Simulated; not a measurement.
The system is NiO2.

```
Ni O
1.0
     1.40213    0.80952    6.97429
    -1.40213    0.80952    6.97429
     0.00000   -1.61904    6.97429
Ni O
1 2
Direct
  0.00000 0.00000 0.00000
  0.37879 0.37879 0.37879
  0.62121 0.62121 0.62121
```

The cell comes from a database or a generator and needn't be the stable form of this composition.

* Program: an electronic-structure code
* Task: relaxation of cell and atoms
* Functional: PBEsol
* Dispersion: D3(BJ)
* Potentials or basis: built-in PAW
* Cutoff: 420 eV (not typed: the program's choice for these potentials)
* k mesh: 11 × 11 × 11
* Occupations: fermi-dirac, width 0.05 eV
* Spin: collinear spin, ferromagnetic start
* Starting moments: [1.0, 0.0, 0.0] μB

At the start: volume 15.83 Å³/atom.

Task: Where does the relaxation end?

Result: It ends after 20 steps and the volume is 10.48 Å³/atom (-33.8 %); space group R-3m (No. 166, to 0.05 Å); moment 0.00 μB per cell.

Step by step:
```tsv
step	energy change (eV)	largest force (eV/Å)	volume (Å³)
1	0.0000	0.5002	47.50
2	-0.0206	0.2928	46.47
3	-0.0378	0.0473	44.57
4	-0.0401	0.0434	44.22
5	-0.0538	0.0729	42.04
6	-0.0691	0.1388	39.82
7	-0.0787	0.0375	38.76
8	-0.0988	0.1777	36.40
9	-0.1217	0.1623	34.12
10	-0.1385	0.0863	31.89
11	-0.1369	0.0014	32.36
12	-0.1232	0.0008	32.36
13	-0.1297	0.0074	31.53
14	-0.1293	0.0024	31.61
15	-0.1290	0.0007	31.67
16	-0.1255	0.0004	31.67
17	-0.1268	0.0006	31.48
18	-0.1258	0.0006	31.48
19	-0.1260	0.0001	31.44
20	-0.1257	0.0001	31.44
```

Final structure:
```
Ni O
1.0
     1.38798    0.80135    4.71170
    -1.38798    0.80135    4.71170
     0.00000   -1.60270    4.71170
Ni O
1 2
Cartesian
  0.0000 0.0000 0.0000
  0.0000 0.0000 5.6465
  0.0000 0.0000 8.4887
```

Caveat: the volume moved by over 15 %; the plane-wave basis is chosen anew once the cell has moved, so the energies of steps on either side of that aren't comparable; the pressure holds a Pulay correction of +1.0 GPa for the finite cutoff; the PAW data sets come from PBE, with cores solved anew for the run's functional, which leaves a small shift of forces and pressure; the starting moments weren't kept.

Run time: the PBEsol+D3(BJ) cell relaxation behind this (3 atoms in its input) took 4.1 min on 2 threads of Arm Neoverse V1, with a peak memory of 0.55 GiB. Command: `dft run input.yaml --threads 2 --pin off --max-ram 5632MiB --backend cpu --events-out ev --progress --plain --runs-dir out`. The host was shared, so the time is rough. The program was a development build.
